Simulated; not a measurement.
Input and command of a plane-wave DFT calculation:

```yaml
crystal:
  lattice:
    - [4.2290122122, 0.0298886758, -0.0051544187]
    - [0.0373420456, 5.3331455967, -0.0485398692]
    - [-0.005487088, -0.0413589406, 4.5540400328]
  atoms:
    - { symbol: Ni, position: [0.5086725667, 0.7540419856, 0.8211145185] }
    - { symbol: Ni, position: [0.4906573874, 0.2456285982, 0.8388183891] }
    - { symbol: Ni, position: [-0.0085073426, 0.7502347358, 0.1649015678] }
    - { symbol: Ni, position: [-0.0122671001, 0.2412250338, 0.1829869717] }
    - { symbol: Ni, position: [0.0103428131, 0.4965442773, 0.6962228774] }
    - { symbol: Ni, position: [0.5041158059, 0.0014444527, 0.3093030242] }
    - { symbol: Sn, position: [0.5226700775, 0.4864349329, 0.3235939905] }
    - { symbol: Sn, position: [-0.0025958268, 0.0070490094, 0.6714523634] }
basis:
  ecutwfc: 420
kpoints:
  mp_grid: { grid: [6, 4, 4] }
hamiltonian:
  xc: pbe
scf:
  occupations: { method: gaussian, width: 0.1 }
output:
  forces: true
  stress: true
  eigenvalues: true
```

```bash
dft run input.yaml --threads 2 --pin off --max-ram 5120MiB --backend cpu --events-out ev --progress --plain --runs-dir out
```

Processor: Intel(R) Xeon(R) Processor @ 2.70GHz, 2 threads, on a host shared with other jobs.

Task: How long does it run, and how much memory does it take?

Result: About 22 s on 2 threads of Intel(R) Xeon(R) Processor @ 2.70GHz (shared host), peak memory 0.63 GiB. It solves 82 bands at 52 k points (the mesh reduced by the symmetry that the task leaves, which can be less than the crystal's) with about 2023 plane waves, in 7 SCF iterations.
